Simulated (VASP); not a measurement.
Crystal: LuSi2Ru2.

```
Lu Si Ru
1.0
     0.00000    4.09886    0.00000
     4.09886    0.00000    0.00000
     2.04943    2.04943   -4.66651
Lu Si Ru
1 2 2
Direct
  0.00000 0.00000 0.00000
  0.37800 0.37800 0.24400
  0.62200 0.62200 0.75600
  0.75000 0.25000 0.50000
  0.25000 0.75000 0.50000
```

```yaml
Program: VASP 6.6.1
Task: relaxation of cell and atoms
Functional: PBE
Potentials_or_basis: VASP PAW PBE potentials, release 64 (Lu, Si, Ru_pv)
Cutoff: 600 eV
k_mesh: 7 × 7 × 7
Occupations: fermi-dirac, width 0.1 eV
Spin: no spin polarisation
```

At the start: pressure 6.4 GPa; volume 15.68 Å³/atom.

How do energy, volume and symmetry change on relaxing?

Over 10 steps the energy falls by 30.2 meV/atom and the volume is 16.39 Å³/atom (+4.5 %); space group I4/mmm (No. 139, to 0.05 Å).

Step by step:
```tsv
step	energy change (eV)	largest force (eV/Å)	pressure (GPa)	volume (Å³)
1	0.0000	1.3438	6.37	78.40
2	-0.0623	0.3087	-6.89	85.67
3	-0.1296	0.5835	-1.85	82.43
4	-0.1432	0.1710	1.60	81.30
5	-0.1475	0.0742	0.41	81.67
6	-0.1502	0.0170	-0.09	81.96
7	-0.1505	0.0128	-0.33	82.11
8	-0.1509	0.0425	0.26	81.82
9	-0.1509	0.0332	0.07	81.91
10	-0.1510	0.0002	-0.05	81.94
```

Final structure:
```
Lu Si Ru
1.0
     0.00000    4.15566    0.00000
     4.15566    0.00000    0.00000
     2.07783    2.07783   -4.74501
Lu Si Ru
1 2 2
Cartesian
  4.1557 4.1557 0.0000
  2.0778 2.0778 -1.2288
  4.1557 4.1557 -3.5162
  2.0778 4.1557 -2.3725
  4.1557 2.0778 -2.3725
```

The PBE cell relaxation behind this (5 atoms in its input) needed 13 min (wall time) on one MPI rank of Intel Xeon 6975P-C (Granite Rapids). The command was `mpirun -np 1 vasp_std > vasp.out`. The host was shared with other jobs.
